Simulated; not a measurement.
System: ErSF (parent space group No. 129, strained and rattled), 6 atoms in the cell.

Level of theory: PBE, all-electron LAPW, scalar-relativistic with a first-order correction to Dirac's equation for the inner shells, point nucleus in a development build.

k-mesh 3×3×2 Γ-centred; Fermi–Dirac smearing of 0.15 eV; no spin polarisation; no spin–orbit coupling.

```
F S Er
1.0
     3.60856   -0.01778   -0.06969
    -0.01778    3.67007   -0.03748
    -0.12675   -0.06816    6.52622
F S Er
2 2 2
Direct
  0.94804 0.60706 0.83832
  0.41035 0.09290 0.81621
  0.42852 0.59039 0.47190
  0.93703 0.08789 0.17338
  0.42525 0.57738 0.05416
  0.93761 0.08098 0.59482
```

Forces on the other atoms:

```
atom  Fx (eV/Å)  Fy (eV/Å)  Fz (eV/Å)
  S3      0.067     -0.346     -0.513
  S4     -0.177     -0.051      0.865
 Er5      0.699      0.346      0.190
 Er6     -0.619      0.427     -0.145
```

Problem. What forces (eV/Å) act on F1 and F2, and what is the pressure?

Solution. F1: (-0.987, -0.425, -0.832); F2: (1.018, 0.049, 0.435). The pressure is 18.16 GPa.

The k-mesh is coarse, so these values belong to this mesh and can lie far from the converged ones. The open f shell is treated without spin here, so this is a model state and not the ground state.
